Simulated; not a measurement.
# Si: from supercell energies to defect levels (Se on the Si site)

Computed with DFT PBE, scalar-relativistic, plane waves, PAW. Settings: 420 eV cutoff, 2×2×2 k-mesh, Gaussian smearing of 0.01 eV, collinear spin in charge +1 alone.

Host crystal, relaxed:

```
Si
1.0
     0.00000    2.73505    2.73505
     2.73505    0.00000    2.73505
     2.73505    2.73505    0.00000
Si
2
Direct
  0.75000 0.75000 0.75000
  0.50000 0.50000 0.50000
```

The Se on the Si site was set at (0.750, 0.750, 0.750) of the host cell, in a supercell of 54 sites (1105 Å³), relaxed at fixed cell in each charge q, from a start with the atoms near it displaced at random. The host's Kohn–Sham gap is 0.61 eV and its static dielectric constant 13.0 (mean). For each charge: the supercell's free energy over the neutral one with q electrons exchanged at the valence band top, F(q) − F(0) + qE_v; the image-charge term; and the term that aligns the potential far from the defect with the host's.

```csv
q,F(q) − F(0) + qE_v (eV),image charge (eV),alignment (eV)
+2,-1.025,0.620,0.113
+1,-0.640,0.155,0.087
0,0.000,0.000,0.000
```

Q: Add the terms and find the levels between neighbouring charges, ε(q/q′) = [A(q′) − A(q)]/(q − q′), with and without the two corrections.

A: A(q): -0.292 eV for +2, -0.398 eV for +1, 0.000 eV for 0.
```csv
level,corrected (eV over E_v),uncorrected (eV)
(+2/+1),-0.11,0.39
(+1/0),0.40,0.64
```

As a check, a point charge in a simple cubic cell of this volume has q²αe²/(2εL) = 0.152 q² eV (e² = 14.40 eV Å, α = 2.837, L = 10.34 Å); the shape of the real cell can change it somewhat. The term grows as q², so it pushes donor levels down and acceptor levels up. The program doubts the alignment for q = +2, so levels beside it are uncertain by about that term.

Q: Which of these charges is lowest with the Fermi level at the valence band top, at mid-gap and at the conduction band bottom?

A: The line A(q) + qE_F that lies lowest gives the charge: +1 at E_F = 0.00 eV, +1 at E_F = 0.30 eV, 0 at E_F = 0.61 eV. (+2/+1) falls outside this Kohn–Sham gap, so the change of charge isn't reached within it; the real gap is usually wider and may hold a localised level, while a level that comes from a carrier in the host's bands only marks the band edge and moves with it. In charge +1 the cell has partly filled levels, from a carrier spread over the host's bands, a defect level that the small cell broadens into a band, or a degenerate defect level, so the levels beside it are doubtful. Without the alignment that the program doubts, the level (+2/+1) would lie at 0.01 eV, inside the gap, so these runs don't decide whether the defect changes charge there. Charges beyond those computed could lie lower near the band edges.

Q: The neutral defect forms at 1.05 eV with atoms taken from and returned to the elements. What are the formation energies at those three Fermi levels, and what share of sites would hold the defect at 1200 K with E_F at mid-gap, if the host still stood at that temperature?

A: E_f = E_f(0) + A(q) + qE_F = 0.65, 0.96, 1.05 eV. In the dilute limit the share is exp(−E_f/k_BT) = exp(−0.958/0.1034) = 9.5×10⁻⁵, leaving out degeneracy and vibrational entropy. Both elements stand at their elemental potentials, a limit that the host or competing compounds often put out of reach. The small cell and the narrow Kohn–Sham gap leave errors of tenths of an eV or more, which change the share by orders of magnitude.

Cost: 4 runs of about 56 core-minutes in all, on Intel Xeon Platinum 8259CL (Skylake/Cascade Lake) (shared hosts).